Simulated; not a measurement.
# MgZnO2: trial inputs

The task: vary one input for MgZnO2 at random, run each variation, and where one fails, undo its changes one group at a time.

Program: an electronic-structure code. Level of theory: DFT PBE, scalar-relativistic, plane waves, PAW for the reference; the trials change it, as their inputs show. These are calculated values, not measurements.

7 further runs of the same task are left out: 1 that didn't finish, 6 set aside as unsound or not needed.

## (1) Starting point

Symmetry: R-3m, No. 166, trigonal system. The conventional cell has a = 3.044 Å, b = 3.044 Å, c = 14.839 Å, α = 90.00°, β = 90.00°, γ = 120.00°. Around Mg (site symmetry -3m) lie 6 O at 2.12 Å. Around Zn (site symmetry -3m) lie 6 O at 2.17 Å. O (site symmetry 3m) has 3 Mg at 2.12 Å and 3 Zn at 2.17 Å as nearest neighbours.

As a file:

```cif
data_structure
_symmetry_space_group_name_H-M 'P 1'
_symmetry_Int_Tables_number 1
_cell_length_a 5.2493
_cell_length_b 5.2493
_cell_length_c 5.2493
_cell_angle_alpha 33.705
_cell_angle_beta 33.705
_cell_angle_gamma 33.705
_cell_volume 39.68
loop_
_atom_site_label
_atom_site_type_symbol
_atom_site_fract_x
_atom_site_fract_y
_atom_site_fract_z
_atom_site_occupancy
Mg1 Mg 0.00000 0.00000 0.00000 1
Zn1 Zn 0.50000 0.50000 0.50000 1
O1 O 0.25291 0.25291 0.25291 1
O2 O 0.74709 0.74709 0.74709 1
```

Source of the structure: the Materials Project (structure only). It is taken as it stands there.

## (2) The reference run

Contents of input.yaml:

```yaml
crystal:
  lattice:
    - [1.5218139929, 0.8786197184, 4.9464700837]
    - [-1.5218139929, 0.8786197184, 4.9464700837]
    - [0.0, -1.7572394369, 4.9464700837]
  atoms:
    - { symbol: Mg, position: [0.0, 0.0, 0.0] }
    - { symbol: Zn, position: [0.5, 0.5, 0.5] }
    - { symbol: O, position: [0.252913, 0.252913, 0.252913] }
    - { symbol: O, position: [0.747087, 0.747087, 0.747087] }
basis:
  ecutwfc: 420
kpoints:
  mp_grid: { grid: [6, 6, 6] }
hamiltonian:
  xc: pbe
scf:
  occupations: { method: gaussian, width: 0.1 }
output:
  forces: true
  stress: true
  eigenvalues: true
```

Run with:

```bash
$ dft run input.yaml --threads 1 --pin off --max-ram 1331MiB --backend cpu --events-out ev --progress --plain --runs-dir out
```

Output:

```text
Warning: RAYON_NUM_THREADS=1 ignored (pool sized by the plan → 1); use --threads N
basis.fft_grid_basis auto: the FFT boxes are laid along the combinations [[1, 0, -1], [0, 1, -1], [0, 0, 1]] of the cell's own vectors, 3.044, 3.044 and 5.249 Å long. The dense box has 24×24×36 points. Along the cell's own vectors, as sized, it would have 36×36×36, 2.25 times as many. Of the 12 symmetry operations that the crystal satisfies within crystal.symmetry.tolerance (time reversal apart; of a slab, those that keep its plane) the dense box along the cell's own vectors carries 12, and the one as laid loses 8 of those. basis.fft_grid_basis: typed keeps the cell's own vectors: state it where this run's energies or levels are differenced outside the engine with another run's, or held beside a run that keeps those vectors.
Engine: dft, aarch64-unknown-linux-gnu
Pseudopotentials: kind: paw
Pseudopotential: Mg, paw, valence charge 10, recommended cutoff 420 eV (normal), Mg.paw
Pseudopotential: Zn, paw, valence charge 12, recommended cutoff 420 eV (normal), Zn.paw
Pseudopotential: O, paw, valence charge 6, recommended cutoff 420 eV (normal), O.paw
Functional definition: PBE
  parameter kappa = 0.804
  parameter beta = 0.06672455060314922
  exchange = pbe_x(kappa = kappa, mu = beta*pi^2/3)
  correlation = pbe_c(beta = beta)
Crystal: 4 atoms, lattice volume = 39.683 Å³
Basis set: ecut = 420 eV, 779 PW (Γ), FFT grids on a1−a3, a2−a3, a3, exchange–correlation on 48×48×72 points (8 copies of the dense FFT grid, shifted against one another)
Bands: 21, of which v1, the nominal top of the filled ones, is band 17 counted from 1 (16 counted from 0)
Symmetry: 12 space group operations
Space group: R-3m (ITA 166), of the structure as read, at distance tolerance 3.4e-5 Å
k-points: 32 of 216
Non-local potential: Mg, projectors of the file, l = 0: 3, l = 1: 2, l = 2: 1
Non-local potential: Zn, projectors of the file, l = 0: 2, l = 1: 2, l = 2: 3, l = 3: 1
Non-local potential: O, projectors of the file, l = 0: 2, l = 1: 2, l = 2: 1
PAW form: soft (Blöchl's): semilocal exchange-correlation on the pseudo side does not see the compensation charge
PAW one-centre angular grid: Mg, 110 points (default); XC on 64 Gauss nodes
PAW one-centre angular grid: Zn, 590 points (default); XC on 64 Gauss nodes
PAW one-centre angular grid: O, 110 points (default); XC on 64 Gauss nodes
Initial density: superposition of atomic densities (neutral atoms: chi_scale 0, normalization atom), corrected by the library's trained network
Initial wavefunctions: pseudopotential atomic-orbital guess
Functional: x = pbe(κ = 0.804, μ = 0.2195149727645171), c = pbe(β = 0.06672455060314922)
SCF iter   1: F=—  HF=-6380.691988 eV  |F-HF|=—  |Δ(HF+E_count)|=         —  Δρ=7.23e-4  dr2=8.02e-5  ethr=1.77e-3  ⟨swp⟩=5.2  Hψ=3148  notcnv=0
preconditioner: auto → none  [insulator: Δε(μ)=2.395 eV  Ē_g=14.178 eV  σ=0.100 eV  W_gap=1.00  n_scr=16 (ndim 8)  ℏωp=30.1 eV  f_vac=0.000  D(μ)=0.00/eV (n_scr^D=0)  ε∞_Penn≈5.5]
SCF iter   2: F=—  HF=-6380.692036 eV  |F-HF|=—  |Δ(HF+E_count)|=   4.76e-5  Δρ=3.75e-4  dr2=1.76e-5  ethr=2.36e-7  ⟨swp⟩=2.2  Hψ=1491  notcnv=0
SCF iter   3: F=—  HF=-6380.692120 eV  |F-HF|=—  |Δ(HF+E_count)|=   8.41e-5  Δρ=1.33e-4  dr2=3.67e-6  ethr=5.18e-8  ⟨swp⟩=2.0  Hψ=1084  notcnv=0
SCF iter   4: F=—  HF=-6380.692124 eV  |F-HF|=—  |Δ(HF+E_count)|=   4.28e-6  Δρ=4.14e-5  dr2=2.88e-7  ethr=1.08e-8  ⟨swp⟩=2.0  Hψ=1024  notcnv=0
iter 5 did not close the SCF: its close was put off for the readings that it lacked (scf_convergence_deferred on its scf_iter line)
SCF iter   5: F=-6380.692124 eV  HF=-6380.692124 eV  |F-HF|=2.18e-8  |Δ(HF+E_count)|=   8.36e-8  Δρ=1.11e-5  dr2=1.78e-8  ethr=8.47e-10  ⟨swp⟩=2.0  Hψ=1024  notcnv=0
SCF iter   6: F=-6380.692124 eV  HF=-6380.692124 eV  |F-HF|=5.94e-10  |Δ(HF+E_count)|=   2.73e-8  Δρ=1.85e-6  dr2=4.00e-10  ethr=5.24e-11  ⟨swp⟩=2.0  Hψ=2150  notcnv=0
SCF 1 converged in 6 iterations: F = -6380.692124 eV  dr2 = 4.00e-10
SCF converged after 6 iterations
Free energy (F): -6380.692124 eV
Harris-Foulkes:  -6380.692124 eV  (|F-HF|=5.94e-10)
Internal energy: -6380.692124 eV  (E = F + TS)
E sigma→0 (E₀):  -6380.692124 eV
Fermi energy:    9.770226 eV
--- Per-component energies (eV) ---
  E_band       = -228.991837
  E_kinetic    = 560.441767
  E_local      = -3369.996302  (includes V_loc(G=0)·N_el)
  E_nonlocal   = 812.355020
  E_hartree    = 1277.049158
  E_xc         = -314.631690
  E_vxc        = -279.104581  (∫ρ·V_xc dr)
  E_paw        = -2442.704493  (= ΣΔE_a)
  E_vpaw       = -506.790683  (= ΣTr[D̂ρ^β])
  E_aug_tail   = 0.004482  (compensation charges beyond the density's cutoff)
  E_ewald      = -2903.210066
  E_smearing   = -0.000000  (= −TS)
  E_closure    = -0.000000  (closes the sum)
  Σ components = -6380.692124   (vs F -6380.692124, Δ=0.00e0)
--- Forces (eV/Å), atoms counted from 1 ---
  atom   1  Mg     0.00000000     0.00000000     0.00000000
  atom   2  Zn    -0.00000000     0.00000000     0.00000000
  atom   3  O     -0.00000000     0.00000000    -0.08053026
  atom   4  O      0.00000000    -0.00000000     0.08053026
  max |Σ_I F_I| component: 2.05e-29 eV/Å
--- Stress (GPa, compression-positive) ---
       -0.501620       0.000000       0.000000
        0.000000      -0.501620       0.000000
        0.000000       0.000000      -0.798303
  P = ⅓ Tr σ = -0.6005 GPa (-6.005 kbar)
--- Band table (eV; the first three rows and the last of 32) ---
  k-point 0: bands = ["-64.2859", "-31.0557", "-31.0192", "-31.0192", "-9.0854", "-7.8258", "2.5505", "3.7691", "3.7691", "4.3451", "4.3451", "4.9328", "7.9530", "7.9530", "7.9592", "8.2519", "8.2519", "10.9671", "15.0562", "19.5596", "22.6040"]
  k-point 1: bands = ["-64.2849", "-31.0532", "-31.0319", "-31.0221", "-8.8341", "-7.7641", "2.9217", "3.7260", "3.8444", "4.2154", "4.3083", "4.9140", "6.6769", "7.0346", "7.7618", "8.1346", "8.2047", "12.4962", "16.2722", "19.1945", "20.6291"]
  k-point 2: bands = ["-64.2827", "-31.0573", "-31.0481", "-31.0278", "-8.2526", "-7.6604", "3.3588", "3.5164", "3.8554", "4.0695", "4.4247", "4.9416", "5.3387", "6.0224", "7.2687", "7.8431", "7.9978", "14.4737", "17.3892", "18.4735", "19.6433"]
  k-point 31: bands = ["-64.2859", "-31.0558", "-31.0192", "-31.0192", "-8.5318", "-8.4857", "3.4320", "3.7969", "3.7969", "4.3498", "4.3498", "5.4880", "5.5346", "7.5974", "7.5974", "8.5704", "8.5704", "13.2741", "14.2461", "20.6414", "20.8067"]
```

Wall time 1.6 s (1 thread of an Arm CPU, shared host); peak memory 0.3 GiB.

Read-out: -1595.1730 eV/atom at zero smearing, pressure -0.60 GPa, largest force 0.081 eV/Å and a gap of 2.40 eV on the mesh.

## (3) Reference input and run again, on other settings

input.yaml, as its differences from that of step 2:

```diff
@@ -13,3 +13,3 @@
 kpoints:
-  mp_grid: { grid: [6, 6, 6] }
+  mp_grid: { grid: [9, 9, 9] }
 hamiltonian:
```

Run with:

```bash
$ dft run input.yaml --threads 1 --pin off --max-ram 1331MiB --backend cpu --events-out ev --progress --plain --runs-dir out
```

Output:

```text
Warning: RAYON_NUM_THREADS=1 ignored (pool sized by the plan → 1); use --threads N
basis.fft_grid_basis auto: the FFT boxes are laid along the combinations [[1, 0, -1], [0, 1, -1], [0, 0, 1]] of the cell's own vectors, 3.044, 3.044 and 5.249 Å long. The dense box has 24×24×36 points. Along the cell's own vectors, as sized, it would have 36×36×36, 2.25 times as many. Of the 12 symmetry operations that the crystal satisfies within crystal.symmetry.tolerance (time reversal apart; of a slab, those that keep its plane) the dense box along the cell's own vectors carries 12, and the one as laid loses 8 of those. basis.fft_grid_basis: typed keeps the cell's own vectors: state it where this run's energies or levels are differenced outside the engine with another run's, or held beside a run that keeps those vectors.
Engine: dft, aarch64-unknown-linux-gnu
Pseudopotentials: kind: paw
Pseudopotential: Mg, paw, valence charge 10, recommended cutoff 420 eV (normal), Mg.paw
Pseudopotential: Zn, paw, valence charge 12, recommended cutoff 420 eV (normal), Zn.paw
Pseudopotential: O, paw, valence charge 6, recommended cutoff 420 eV (normal), O.paw
Functional definition: PBE
  parameter kappa = 0.804
  parameter beta = 0.06672455060314922
  exchange = pbe_x(kappa = kappa, mu = beta*pi^2/3)
  correlation = pbe_c(beta = beta)
Crystal: 4 atoms, lattice volume = 39.683 Å³
Basis set: ecut = 420 eV, 779 PW (Γ), FFT grids on a1−a3, a2−a3, a3, exchange–correlation on 48×48×72 points (8 copies of the dense FFT grid, shifted against one another)
Bands: 21, of which v1, the nominal top of the filled ones, is band 17 counted from 1 (16 counted from 0)
Symmetry: 12 space group operations
Space group: R-3m (ITA 166), of the structure as read, at distance tolerance 3.4e-5 Å
k-points: 85 of 729
Non-local potential: Mg, projectors of the file, l = 0: 3, l = 1: 2, l = 2: 1
Non-local potential: Zn, projectors of the file, l = 0: 2, l = 1: 2, l = 2: 3, l = 3: 1
Non-local potential: O, projectors of the file, l = 0: 2, l = 1: 2, l = 2: 1
PAW form: soft (Blöchl's): semilocal exchange-correlation on the pseudo side does not see the compensation charge
PAW one-centre angular grid: Mg, 110 points (default); XC on 64 Gauss nodes
PAW one-centre angular grid: Zn, 590 points (default); XC on 64 Gauss nodes
PAW one-centre angular grid: O, 110 points (default); XC on 64 Gauss nodes
Initial density: superposition of atomic densities (neutral atoms: chi_scale 0, normalization atom), corrected by the library's trained network
Initial wavefunctions: pseudopotential atomic-orbital guess
Functional: x = pbe(κ = 0.804, μ = 0.2195149727645171), c = pbe(β = 0.06672455060314922)
SCF iter   1: F=—  HF=-6380.692693 eV  |F-HF|=—  |Δ(HF+E_count)|=         —  Δρ=7.38e-4  dr2=8.99e-5  ethr=1.77e-3  ⟨swp⟩=5.2  Hψ=8408  notcnv=0
preconditioner: auto → none  [insulator: Δε(μ)=2.401 eV  Ē_g=14.177 eV  σ=0.100 eV  W_gap=1.00  n_scr=16 (ndim 8)  ℏωp=30.1 eV  f_vac=0.000  D(μ)=0.00/eV (n_scr^D=0)  ε∞_Penn≈5.5]
SCF iter   2: F=—  HF=-6380.692721 eV  |F-HF|=—  |Δ(HF+E_count)|=   2.80e-5  Δρ=3.81e-4  dr2=1.92e-5  ethr=2.64e-7  ⟨swp⟩=2.2  Hψ=3941  notcnv=0
SCF iter   3: F=—  HF=-6380.692806 eV  |F-HF|=—  |Δ(HF+E_count)|=   8.50e-5  Δρ=1.35e-4  dr2=3.92e-6  ethr=5.65e-8  ⟨swp⟩=2.0  Hψ=2876  notcnv=0
SCF iter   4: F=—  HF=-6380.692809 eV  |F-HF|=—  |Δ(HF+E_count)|=   3.67e-6  Δρ=4.32e-5  dr2=3.11e-7  ethr=1.15e-8  ⟨swp⟩=2.0  Hψ=2720  notcnv=0
iter 5 did not close the SCF: its close was put off for the readings that it lacked (scf_convergence_deferred on its scf_iter line)
SCF iter   5: F=-6380.692809 eV  HF=-6380.692809 eV  |F-HF|=2.77e-8  |Δ(HF+E_count)|=   1.05e-7  Δρ=1.08e-5  dr2=1.61e-8  ethr=9.14e-10  ⟨swp⟩=2.0  Hψ=2720  notcnv=0
SCF iter   6: F=-6380.692809 eV  HF=-6380.692809 eV  |F-HF|=7.80e-10  |Δ(HF+E_count)|=   3.21e-8  Δρ=1.98e-6  dr2=4.53e-10  ethr=4.72e-11  ⟨swp⟩=2.0  Hψ=5602  notcnv=0
SCF 1 converged in 6 iterations: F = -6380.692809 eV  dr2 = 4.53e-10
SCF converged after 6 iterations
Free energy (F): -6380.692809 eV
Harris-Foulkes:  -6380.692809 eV  (|F-HF|=7.80e-10)
Internal energy: -6380.692809 eV  (E = F + TS)
E sigma→0 (E₀):  -6380.692809 eV
Fermi energy:    9.768157 eV
--- Per-component energies (eV) ---
  E_band       = -228.999165
  E_kinetic    = 560.442090
  E_local      = -3369.984461  (includes V_loc(G=0)·N_el)
  E_nonlocal   = 812.347171
  E_hartree    = 1277.039765
  E_xc         = -314.634005
  E_vxc        = -279.107568  (∫ρ·V_xc dr)
  E_paw        = -2442.697785  (= ΣΔE_a)
  E_vpaw       = -506.780515  (= ΣTr[D̂ρ^β])
  E_aug_tail   = 0.004482  (compensation charges beyond the density's cutoff)
  E_ewald      = -2903.210066
  E_smearing   = -0.000000  (= −TS)
  E_closure    = 0.000000  (closes the sum)
  Σ components = -6380.692809   (vs F -6380.692809, Δ=0.00e0)
--- Forces (eV/Å), atoms counted from 1 ---
  atom   1  Mg     0.00000000     0.00000000    -0.00000000
  atom   2  Zn    -0.00000000     0.00000000     0.00000000
  atom   3  O     -0.00000000     0.00000000    -0.08097724
  atom   4  O      0.00000000    -0.00000000     0.08097724
  max |Σ_I F_I| component: 5.78e-19 eV/Å
--- Stress (GPa, compression-positive) ---
       -0.505365       0.000000       0.000000
        0.000000      -0.505365       0.000000
        0.000000       0.000000      -0.782938
  P = ⅓ Tr σ = -0.5979 GPa (-5.979 kbar)
--- Band table (eV; the first three rows and the last of 85) ---
  k-point 0: bands = ["-64.2856", "-31.0553", "-31.0189", "-31.0189", "-9.0860", "-7.8265", "2.5503", "3.7690", "3.7690", "4.3452", "4.3452", "4.9328", "7.9522", "7.9522", "7.9586", "8.2512", "8.2512", "10.9668", "15.0560", "19.5591", "22.6039"]
  k-point 1: bands = ["-64.2851", "-31.0542", "-31.0248", "-31.0202", "-8.9708", "-7.7976", "2.7261", "3.7425", "3.8079", "4.2962", "4.3227", "4.9265", "7.1988", "7.5197", "7.8697", "8.1894", "8.2455", "11.7895", "15.6570", "19.4047", "21.4508"]
  k-point 2: bands = ["-64.2838", "-31.0513", "-31.0398", "-31.0236", "-8.6596", "-7.7258", "3.1355", "3.7450", "3.8717", "4.0652", "4.3140", "4.8953", "6.2514", "6.4952", "7.6122", "8.0806", "8.1298", "13.2153", "16.9344", "18.8437", "20.0256"]
  k-point 84: bands = ["-64.2851", "-31.0543", "-31.0248", "-31.0202", "-8.4717", "-8.3866", "3.5082", "3.6501", "3.8374", "4.2846", "4.3245", "5.2695", "5.7859", "7.4561", "7.5219", "8.0921", "8.5059", "13.5533", "14.8674", "20.4879", "20.7223"]
```

It took 3.3 s on 1 thread of an Arm CPU, shared host; peak memory 0.34 GiB.

Result: -1595.1732 eV/atom at zero smearing, pressure -0.60 GPa, largest force 0.081 eV/Å and a gap of 2.40 eV on the mesh.

These settings were drawn at random to show what each does; none of the numbers is a converged property of the crystal. Energies are extrapolated to zero smearing. Many trials also carry a cap on SCF cycles, which stays when other changes are undone.

## (4) Trial 1

input.yaml, as its differences from that of step 3:

```diff
@@ -11,3 +11,3 @@
 basis:
-  ecutwfc: 420
+  ecutwfc: "27 Ry"
 kpoints:
@@ -17,3 +17,4 @@
 scf:
-  occupations: { method: gaussian, width: 0.1 }
+  occupations: { method: tetrahedron }
+  self_checks: high
 output:
```

Run with:

```bash
$ dft run input.yaml --threads 1 --pin off --max-ram 1331MiB --backend cpu --events-out ev --progress --plain --runs-dir out
```

Output, cut to the lines that bear on the results:

```text
Warning: output.forces, output.stress, relax.cell or npt_langevin: where a Kohn–Sham band that disperses or a degenerate level is filled in part under the method tetrahedron, the forces or the stress that this run publishes need not agree with its energy (scf.occupations.method in the [...]
Warning: basis.ecutwfc = 367.353714320838 eV is below the records' recommended 420 eV, and the density's cutoff is lower with it unless basis.ecutrho_ratio is high enough to keep the records' density cutoff: compare with a run at a higher cutoff
Warning: RAYON_NUM_THREADS=1 ignored (pool sized by the plan → 1); use --threads N
[...]
Pseudopotentials: kind: paw
Pseudopotential: Mg, paw, valence charge 10, recommended cutoff 420 eV (normal), Mg.paw
Pseudopotential: Zn, paw, valence charge 12, recommended cutoff 420 eV (normal), Zn.paw
Pseudopotential: O, paw, valence charge 6, recommended cutoff 420 eV (normal), O.paw
Functional definition: PBE
[...]
Crystal: 4 atoms, lattice volume = 39.683 Å³
[...]
SCF iter   6: F=-6380.595510 eV  HF=-6380.595510 eV  |F-HF|=2.24e-8  |Δ(HF+E_count)|=   2.25e-7  Δρ=1.05e-5  dr2=4.03e-8  ethr=2.94e-10  ⟨swp⟩=4.0  Hψ=6347  notcnv=0
[...]
SCF converged after 6 iterations
Stability not checked: this state was not tested for a lower state beside it, because cold or Methfessel-Paxton smearing, or corrected tetrahedra, fill the levels in a way that the test cannot read (fill_not_monotonic; see scf.lower_state_search)
Free energy (F): -6380.595510 eV
[...]
E sigma→0 (E₀):  -6380.595510 eV
Fermi energy:    8.565413 eV
[...]
--- Forces (eV/Å), atoms counted from 1 ---
  atom   1  Mg     0.00000000     0.00000000     0.00000000
  atom   2  Zn    -0.00000000     0.00000000     0.00000000
  atom   3  O     -0.00000000     0.00000000    -0.06707615
  atom   4  O      0.00000000    -0.00000000     0.06707615
[...]
--- Stress (GPa, compression-positive) ---
       -0.381453       0.000000       0.000000
        0.000000      -0.381453       0.000000
        0.000000       0.000000      -0.608024
  P = ⅓ Tr σ = -0.4570 GPa (-4.570 kbar)
--- Band table (eV; the first three rows and the last of 85) ---
  k-point 0: bands = ["-64.2851", "-31.0549", "-31.0184", "-31.0184", "-9.0933", "-7.8354", "2.5498", "3.7699", "3.7699", "4.3465", "4.3465", "4.9336", "7.9462", "7.9462", "7.9525", "8.2484", "8.2484", "10.9611", "15.0544", "19.5584", "22.6051"]
[...]
```

Run time: 2.9 s. Hardware: 1 thread of an Arm CPU, shared host; peak memory 0.32 GiB.

The run converges in 6 SCF iterations on 85 irreducible k-points: energy 24.3 meV per atom above the reference, pressure -0.46 GPa, largest force 0.067 eV/Å, gap between the k-points 2.40 eV. It warns that the cutoff lies under the recommended one; that forces and stress under tetrahedra may miss the energy's slope.

(Continued in part 2 of 2.)
